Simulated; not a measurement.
## Electric field gradients in Sr2NbN3

The cell is a computed structure from the Materials Project (it need not be an observed phase).

```
Sr Nb N
1.0
     3.02769   -5.63081    0.00000
     3.02769    5.63081    0.00000
    -0.58905    0.00000   12.59735
Sr Nb N
8 4 12
Direct
  0.38702 0.15580 0.07739
  0.94171 0.53787 0.85805
  0.53787 0.94171 0.35805
  0.05829 0.46213 0.14195
  0.61298 0.84420 0.92261
  0.15580 0.38702 0.57739
  0.84420 0.61298 0.42261
  0.46213 0.05829 0.64195
  0.76895 0.76622 0.66325
  0.23378 0.23105 0.83675
  0.23105 0.23378 0.33675
  0.76622 0.76895 0.16325
  0.50452 0.49548 0.75000
  0.49548 0.50452 0.25000
  0.90971 0.09029 0.75000
  0.09029 0.90971 0.25000
  0.32499 0.00017 0.87591
  0.99983 0.67501 0.62409
  0.67501 0.99983 0.12409
  0.00017 0.32499 0.37591
  0.61383 0.80056 0.54003
  0.80056 0.61383 0.04003
  0.38617 0.19944 0.45997
  0.19944 0.38617 0.95997
```

Sites (sets of like atoms) are named by element and the number of their first atom in this list.

Level of theory: DFT, PBE, plane waves and PAW, scalar-relativistic, 420 eV cutoff, Γ-centred 5×5×3 k-points, Fermi–Dirac smearing 0.02 eV.

C_Q = eQV_zz/h, which is 24.18 MHz for Q = 1 b and V_zz = 10²¹ V/m²; η = (V_xx − V_yy)/V_zz. Directions are in the Cartesian axes of the cell vectors above, for the atom listed; none is given where the gradient is under 0.02 or η is above 0.95.

(1) What field gradients does the calculation give at each kind of site?

## Answers

(1) 

```json
{"site": "Sr1", "first atom": "1", "first shell": "6 N at 2.59–2.86 Å", "V_zz (10²¹ V/m²)": "4.27", "η": "0.97", "direction of V_zz (x, y, z)": "–"}
{"site": "Sr2", "first atom": "2", "first shell": "6 N at 2.60–3.07 Å", "V_zz (10²¹ V/m²)": "-2.86", "η": "0.63", "direction of V_zz (x, y, z)": "0.21 -0.25 0.95"}
{"site": "Nb", "first atom": "9", "first shell": "4 N at 1.91–2.02 Å", "V_zz (10²¹ V/m²)": "-5.49", "η": "0.55", "direction of V_zz (x, y, z)": "0.00 0.97 0.25"}
{"site": "N13", "first atom": "13", "first shell": "2 Nb at 2.00 Å, angle 178°; also 4 Sr at 2.86–2.95 Å", "V_zz (10²¹ V/m²)": "-1.89", "η": "0.73", "direction of V_zz (x, y, z)": "0.90 0.00 -0.44"}
{"site": "N15", "first atom": "15", "first shell": "2 Nb at 2.02 Å, angle 119°; also 4 Sr at 2.80–3.04 Å", "V_zz (10²¹ V/m²)": "-2.38", "η": "0.45", "direction of V_zz (x, y, z)": "0.87 0.00 0.50"}
{"site": "N17", "first atom": "17", "first shell": "1 Nb at 1.93 Å; also 4 Sr at 2.59–3.07 Å", "V_zz (10²¹ V/m²)": "-2.65", "η": "0.80", "direction of V_zz (x, y, z)": "0.31 0.91 -0.28"}
{"site": "N21", "first atom": "21", "first shell": "1 Nb at 1.91 Å; also 4 Sr at 2.62–2.79 Å", "V_zz (10²¹ V/m²)": "-2.47", "η": "0.90", "direction of V_zz (x, y, z)": "0.11 -0.46 0.88"}
```

At N13 V_zz points along the line of its two bonds (within 8°). At N15 V_zz runs parallel to the line that joins its two neighbours (within 9°).

The largest force is 0.3 eV/Å, so the atoms aren't at the calculated equilibrium and relaxing them would move these values. Without spin–orbit coupling (the program notes it for Nb and Sr) the gradients can shift by some per cent, and by up to a factor of two, as the program warns. Where η is near 1 the sign of V_zz means little.

A run of the calculation behind this (24 atoms in its input) needed 77 s (wall time) on one thread of Intel Xeon Platinum 8375C (Ice Lake), with a peak memory of 1.3 GiB. Launch command: `dft run input.yaml --threads 1 --pin off --max-ram 2560MiB --backend cpu --events-out ev --progress --plain --runs-dir out`. The host was shared, so the time is rough. The program was a development build.
